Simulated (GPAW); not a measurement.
# MnI2 (P-3m1) in GPAW: band structure with r2SCAN

Aim: the band structure of MnI2 with r2SCAN.

All numbers are computed with GPAW 26.7.0; they aren't measurements. Logs are shortened: lines on timing, memory, paths and dates and some standing lists are left out, and cuts for length are marked. The log counts tension as positive stress, the text compression.

## (1) The structure

It takes space group P-3m1 (No. 164, trigonal). The conventional cell has a = 4.160 Å, b = 4.160 Å, c = 6.820 Å, α = 90.00°, β = 90.00°, γ = 120.00°. I (site symmetry 3m) is surrounded by 3 Mn at 2.95 Å. Mn (site symmetry -3m) has 6 I at 2.95 Å as nearest neighbours.

## (2) Band structure, r2SCAN, collinear spin, ferromagnetic start

The input, run.py:

```python
from ase import Atoms
from ase.dft.bandgap import bandgap
from ase.io import write
from ase.units import GPa
from gpaw import GPAW, PW

atoms = Atoms(['I', 'I', 'Mn'],
              cell=[[4.16, 0.0, 0.0],
                    [-2.08, 3.6026656797, 0.0],
                    [0.0, 0.0, 6.82]],
              scaled_positions=[[0.6666666667, 0.3333333333, 0.75],
                                [0.3333333333, 0.6666666667, 0.25],
                                [0.0, 0.0, 0.0]],
              pbc=True)
atoms.set_initial_magnetic_moments([0.0, 0.0, 4.0])

calc = GPAW(mode=PW(600),
            xc='MGGA_X_R2SCAN+MGGA_C_R2SCAN',
            kpts={'size': (5, 5, 3), 'gamma': True},
            occupations={'name': 'fermi-dirac', 'width': 0.05},
            nbands=27,
            convergence={'density': 1e-05, 'energy': 1e-05},
            maxiter=150,
            txt='gpaw.txt')
atoms.calc = calc
energy = atoms.get_potential_energy()
forces = atoms.get_forces()
stress = atoms.get_stress()
calc.write('gs.gpw')
write('result.traj', atoms)
print(f'Energy: {energy:.6f} eV')
print('Forces (eV/A):')
print(forces.round(4))
print('Stress (GPa):', (stress / GPa).round(3))
print('Moments:', calc.get_magnetic_moments().round(3))
print('Fermi level:', round(calc.get_fermi_level(), 4), 'eV')
print(f'Gap: {bandgap(calc)[0]:.4f} eV, direct: {bandgap(calc, direct=True)[0]:.4f} eV')

path = atoms.cell.bandpath('GMKGALHA,LM,KH', npoints=100, eps=1e-4)
bs_calc = calc.fixed_density(kpts=path, symmetry='off', nbands=46,
                             convergence={'bands': 'CBM+6.0', 'eigenstates': 1e-6}, txt='bands.txt')
bs = bs_calc.band_structure()
bs.write('bs.json')
print(f'Gap on the path: {bandgap(bs_calc)[0]:.4f} eV')
```

Potentials or basis: GPAW PAW data sets (gpaw-data 1.2.1), pw.

Command:

```console
OMP_NUM_THREADS=1 python run.py
```

gpaw.txt:

```text
__  _  _
 | _ |_)|_||  |
 |__||  | ||/\| - 26.7.0

Input parameters:
  mode=PW(ecut=600.0),
  convergence={'density': 1e-05, 'energy': 1e-05},
  kpts=MonkhorstPack(size=(5, 5, 3), gamma=True),
  maxiter=150,
  nbands=27,
  occupations=Occupations(name='fermi-dirac', width=0.05),
  xc=XC(name='MGGA_X_R2SCAN+MGGA_C_R2SCAN')

Diagonalizing LCAO Hamiltonian
Converting LCAO to pw mode

             I

         I

       Mn

Atoms  # Å, Bohr magnetons
|   | symbol |         x |        y |        z |    initial magnetic moments |
|---|--------|-----------|----------|----------|-----------------------------|
| 0 |      I |  2.080000 | 1.200889 | 5.115000 | ( 0.0000,  0.0000,  0.0000) |
| 1 |      I | -0.000000 | 2.401777 | 1.705000 | ( 0.0000,  0.0000,  0.0000) |
| 2 |     Mn |  0.000000 | 0.000000 | 0.000000 | ( 0.0000,  0.0000,  4.0000) |

Unit cell  # Å
| periodic |         x |        y |        z |  lengths |     angles |
|----------|-----------|----------|----------|----------|------------|
|      yes |  4.160000 | 0.000000 | 0.000000 | 4.160000 |  90.000000 |
|      yes | -2.080000 | 3.602666 | 0.000000 | 4.160000 |  90.000000 |
|      yes |  0.000000 | 0.000000 | 6.820000 | 6.820000 | 120.000000 |

Number of symmetries: 12
Symmetry operations  # r_c * U_cc + t_c -> r_c
|    | kind |            matrix            |
|----|------|------------------------------|
|  0 |  σ   |  1, 1, 0,  0,-1, 0,  0, 0, 1 |
|  1 |  S6  |  1, 1, 0, -1, 0, 0,  0, 0,-1 |
|  2 |  E   |  1, 0, 0,  0, 1, 0,  0, 0, 1 |
|  3 |  C2  |  1, 0, 0, -1,-1, 0,  0, 0,-1 |
|  4 |  C2  |  0, 1, 0,  1, 0, 0,  0, 0,-1 |
|  5 |  C3  |  0, 1, 0, -1,-1, 0,  0, 0, 1 |
|  6 |  S6  |  0,-1, 0,  1, 1, 0,  0, 0,-1 |
|  7 |  σ   |  0,-1, 0, -1, 0, 0,  0, 0, 1 |
|  8 |  σ   | -1, 0, 0,  1, 1, 0,  0, 0, 1 |
|  9 |  i   | -1, 0, 0,  0,-1, 0,  0, 0,-1 |
| 10 |  C3  | -1,-1, 0,  1, 0, 0,  0, 0, 1 |
| 11 |  C2  | -1,-1, 0,  0, 1, 0,  0, 0,-1 |

BZ-sampling:
  Number of BZ points: 75
  Number of IBZ points: 12

  Monkhorst-Pack size: [5, 5, 3]
  Monkhorst-Pack shift: [0, 0, 0]

K-points  # in reciprocal-cell coordinates
|     |                                coordinates |     weight |
|-----|--------------------------------------------|------------|
|   0 | (  0.00000000,   0.00000000,   0.00000000) | 0.01333333 |
|   1 | (  0.00000000,   0.00000000,   0.33333333) | 0.02666667 |
|   2 | (  0.20000000,   0.00000000,  -0.33333333) | 0.08000000 |
|   3 | (  0.20000000,   0.00000000,   0.00000000) | 0.08000000 |
|   4 | (  0.20000000,   0.00000000,   0.33333333) | 0.08000000 |
|   5 | (  0.40000000,  -0.20000000,   0.00000000) | 0.08000000 |
|   6 | (  0.40000000,  -0.20000000,   0.33333333) | 0.16000000 |
|   7 | (  0.40000000,   0.00000000,  -0.33333333) | 0.08000000 |
|   8 | (  0.40000000,   0.00000000,   0.00000000) | 0.08000000 |
|   9 | (  0.40000000,   0.00000000,   0.33333333) | 0.08000000 |
| ... |                                            |            |
|  11 | (  0.40000000,   0.40000000,   0.33333333) | 0.16000000 |

Plane wave coefficients: 3432
Cutoff: 600.0 eV

Spin-components: 2 (collinear spins)
Bands:           27
Projectors:      16
Spin-degeneracy: 1
Datatype:        complex128

Parallelization:
  kpt:    1
  domain: 1
  band:   1

Density:
  Valence electrons: 29.0
  Components: 2
  Grid points: [24 24 40]
  Charge: 0.0  # |e|

Potential:
  Grid points: [24 24 40]

species:
  I:
    name:    Iodine
    Z:       53.0
    valence: 7
    core:    46
    charge:  0.0  # [|e|]
    compensation charges:
      type: gauss
      rc: 0.37  # [Å]
      lmax: 2
    cutoffs:
      filter: 2.06  # [Å]
      core: 2.90  # [Å]
    projectors
    | kind |    occ | energy [eV] | rcut [Å] |
    |------|--------|-------------|----------|
    |   5s |  2.000 |     -17.382 |    1.164 |
    |   5p |  5.000 |      -7.088 |    1.164 |
    |    s |        |       9.829 |    1.164 |
    |    p |        |      20.123 |    1.164 |
    |    d |        |       0.000 |    1.164 |

    Using partial waves for I as LCAO basis

  Mn:
    name:    Manganese
    Z:       25.0
    valence: 15
    core:    10
    charge:  0.0  # [|e|]
    compensation charges:
      type: gauss
      rc: 0.38  # [Å]
      lmax: 2
    cutoffs:
      filter: 2.14  # [Å]
      core: 0.86  # [Å]
    projectors
    | kind |    occ | energy [eV] | rcut [Å] |
    |------|--------|-------------|----------|
    |   3s |  2.000 |     -85.859 |    1.275 |
    |   4s |  2.000 |      -5.106 |    1.275 |
    |   3p |  6.000 |     -54.597 |    1.281 |
    |   4p |  0.000 |      -1.371 |    1.281 |
    |   3d |  5.000 |      -6.771 |    1.138 |
    |    d |        |      20.441 |    1.138 |

    Using partial waves for Mn as LCAO basis

Reference energy: -418595.679405  # eV

eigensolver:
  PPCG
  Converge bands: occupied
  niter=2

density mixing:
  MSR1-Mixer
  Pratt-step length: 0.05
  Maximum mixing coefficient: 0.75
  Old densities: 10
  SVD Regularization: 0.005
  Good broyden scale: 1.0
  Trust region scale: 1.0
  Backstep threshold: 4.0
  History deletion threshold: 6.0
  Fourier metric: weight=20.0, sigma=0.015

occupation numbers:
  Fermi-Dirac:
    width: 0.0500  # eV

poisson solver:
  ecut: 4800.0  # eV

xc functional:
  name: MGGA_X_R2SCAN+MGGA_C_R2SCAN with 2 nearest neighbor stencil

convergence criteria:
- Maximum integral of absolute [dens]ity change: 1e-05 electrons / valence electron
- Maximum [total energy] change in last 3 cyles: 1e-05 eV / valence electron
- Maximum integral of absolute [eigenst]ate change: 4e-08 eV^2 / valence electron
maximum number of iterations: 150

SCF iterations
|iter     | |      energy | eigst |  dens |  magmom |
|---------|-|-------------|-------|-------|---------|
|iter:   1| |  -55.701029 | -0.12 |       |  +4.0024|
|iter:   2| |  -50.772993 | -1.47 | -1.16 |  +4.0523|
|iter:   3| |-144203.347378 | +5.82 | -1.11 | +85.8748|
|iter:   4| |  -37.131154 | +2.21 | +1.19 |  +4.9471|
|iter:   5| |  -50.919253 | +0.79 | -0.64 |  +4.6904|
|iter:   6| |  -51.077464 | -0.75 | -1.50 |  +4.7652|
|iter:   7| |  -51.098844 | -2.10 | -1.64 |  +4.9901|
|iter:   8| |  -51.100254 | -3.27 | -1.99 |  +4.9810|
|iter:   9| |  -51.102135 | -3.81 | -2.35 |  +5.0033|
|iter:  10| |  -51.102181 | -5.48 | -2.94 |  +5.0017|
|iter:  11| |  -51.102214c| -5.63 | -3.08 |  +5.0000|
|iter:  12| |  -51.102217c| -6.33 | -3.55 |  +5.0001|
|iter:  13| |  -51.102217c| -7.19 | -3.82 |  +5.0000|
|iter:  14| |  -51.102217c| -7.57c| -4.30 |  +5.0000|
|iter:  15| |  -51.102217c| -7.49c| -4.53 |  +5.0000|
|iter:  16| |  -51.102217c| -8.37c| -5.39c|  +5.0000|

Converged in 16 steps
Energy contributions relative to reference atoms: (reference = -418595.679405)

Energy contributions:
  Kinetic:          11.501394
  Coulomb:          -7.672644
  Zero:             -0.504015
  External:          0.000000
  Xc:              -54.426952
  Entropy:          -0.000000
  Spinorbit:         0.000000
  ----------------------------
  Free energy:     -51.102217
  Extrapolated:    -51.102217

dipole moment: (-4.536791, -7.857952, -14.875439)  # |e|*Ang

Total magnetic moment: (0.000000, 0.000000, 5.000000)

Local magnetic moments
|        x |        y |        z |
|----------|----------|----------|
| 0.000000 | 0.000000 | 0.064336 |  # I    0
| 0.000000 | 0.000000 | 0.064336 |  # I    1
| 0.000000 | 0.000000 | 4.402345 |  # Mn   2

Fermi level: 4.191
Eigenvalues  # (at kpt = [0.000, 0.000, 0.000])
| band index |      eig [eV] | occ [0-1] |      eig [eV] | occ [0-1] |
|------------|---------------|-----------|---------------|-----------|
|          0 |       -81.743 |     1.000 |       -75.382 |     1.000 |
|        ... |               |           |               |           |
|          7 |        -0.498 |     1.000 |         1.547 |     1.000 |
|          8 |        -0.498 |     1.000 |         1.547 |     1.000 |
|          9 |         0.182 |     1.000 |         2.463 |     1.000 |
|         10 |         0.182 |     1.000 |         2.463 |     1.000 |
|         11 |         0.460 |     1.000 |         2.528 |     1.000 |
|         12 |         2.344 |     1.000 |         5.641 |     0.000 |
|         13 |         2.344 |     1.000 |         5.642 |     0.000 |
|         14 |         2.418 |     1.000 |         5.715 |     0.000 |
|         15 |         2.986 |     1.000 |         6.408 |     0.000 |
|         16 |         2.986 |     1.000 |         6.409 |     0.000 |
|         17 |         6.474 |     0.000 |         7.556 |     0.000 |
|         18 |         7.797 |     0.000 |         8.293 |     0.000 |
|         19 |         9.815 |     0.000 |        10.648 |     0.000 |
|         20 |         9.815 |     0.000 |        10.648 |     0.000 |
|         21 |        11.695 |     0.000 |        12.570 |     0.000 |
|        ... |               |           |               |           |
|         26 |        13.601 |     0.000 |        14.240 |     0.000 |

Gap: 2.172 eV
Transition (v -> c):
  (s=0, k=1, n=16, [0.00, 0.00, 0.33]) -> (s=1, k=8, n=12, [0.40, 0.00, 0.00])
Direct/indirect transitions are different
Direct gap: 2.286 eV
Transition at: (s=0->1, k=8, n=16, [0.40, 0.00, 0.00])

Forces  # eV/Ang
|       x |        y |        z |
|---------|----------|----------|
| 0.00000 | -0.00000 |  0.32977 |  # I    0
| 0.00000 |  0.00000 | -0.32977 |  # I    1
| 0.00000 |  0.00000 |  0.00000 |  # Mn   2

Stress tensor  # eV/Ang^3
|         x |         y |         z |
|-----------|-----------|-----------|
|  0.001596 |  0.000000 |  0.000000 |
| -0.000000 |  0.001596 | -0.000000 |
|  0.000000 | -0.000000 |  0.003160 |

# Writing to gs.gpw (mode='')
```

It took 14 min on 1 thread of Arm Neoverse V2, shared host; peak memory 0.95 GiB.

Results:

- Free energy: -51.1022 eV
- Pressure: -0.3 GPa
- Largest force: 0.330 eV/Å
- Band gap on the k mesh: 2.17 eV, indirect (least direct gap 2.29 eV)
- Band gap along the path: 2.09 eV, indirect (least direct gap 2.25 eV)
- Net moment: 5.00 μB per cell
- Site moments: I +0.06; Mn +4.40 μB

Forces in eV/Å, atoms in the order of the input:
```
I    0.000  0.000  0.330
I    0.000  0.000 -0.330
Mn   0.000  0.000  0.000
```

Levels at the corners of the path, in eV from the valence-band top:
Spin up:
```
point  band 13  band 14  band 15  band 16  band 17  band 18  band 19  band 20  band 21  band 22
    Γ    -0.80    -0.80    -0.72    -0.16    -0.16     3.33     4.66     6.67     6.67     8.55
    M    -2.70    -2.60    -2.10    -0.67    -0.15     3.34     5.16     5.86     6.73     7.81
    K    -2.61    -2.17    -2.17    -1.11    -1.11     3.27     7.24     7.24     7.63     8.36
    Γ    -0.80    -0.80    -0.72    -0.16    -0.16     3.33     4.66     6.67     6.67     8.55
    A    -2.33    -0.94    -0.94     0.00     0.00     4.52     4.79     6.45     6.45     8.05
    L    -2.64    -1.88    -1.83    -0.47    -0.46     3.05     4.89     5.84     6.61     7.65
    H    -2.79    -2.46    -2.46    -0.37    -0.37     4.27     5.60     5.60     7.11     8.15
    A    -2.33    -0.94    -0.94     0.00     0.00     4.52     4.79     6.45     6.45     8.05
    L    -2.64    -1.88    -1.83    -0.47    -0.46     3.05     4.89     5.84     6.61     7.65
    M    -2.70    -2.60    -2.10    -0.67    -0.15     3.34     5.16     5.86     6.73     7.81
    K    -2.61    -2.17    -2.17    -1.11    -1.11     3.27     7.24     7.24     7.63     8.36
    H    -2.79    -2.46    -2.46    -0.37    -0.37     4.27     5.60     5.60     7.11     8.15
```
Spin down:
```tsv
point	band 9	band 10	band 11	band 12	band 13	band 14	band 15	band 16
Γ	-1.59	-0.68	-0.68	-0.61	2.50	2.50	2.57	3.27
M	-2.56	-1.96	-1.92	-1.57	2.09	2.94	2.95	3.42
K	-3.01	-2.44	-2.17	-2.17	2.70	2.91	2.91	3.19
Γ	-1.59	-0.68	-0.68	-0.61	2.50	2.50	2.57	3.27
A	-1.50	-1.50	-0.82	-0.82	2.49	2.49	2.60	3.39
L	-1.86	-1.80	-1.72	-1.69	2.13	2.92	2.98	3.33
H	-3.43	-2.85	-1.56	-1.56	2.76	2.86	2.86	3.42
A	-1.50	-1.50	-0.82	-0.82	2.49	2.49	2.60	3.39
L	-1.86	-1.80	-1.72	-1.69	2.13	2.92	2.98	3.33
M	-2.56	-1.96	-1.92	-1.57	2.09	2.94	2.95	3.42
K	-3.01	-2.44	-2.17	-2.17	2.70	2.91	2.91	3.19
H	-3.43	-2.85	-1.56	-1.56	2.76	2.86	2.86	3.42
```

Caveat: the PAW data sets were made with another functional, which shifts forces and pressure a little; spin-orbit coupling is left out, which moves the levels of the heavy elements; the cell's inner coordinates are idealised or old, which leaves forces on the atoms. r2SCAN opens gaps a little over a GGA but as a rule still falls short of measured ones.
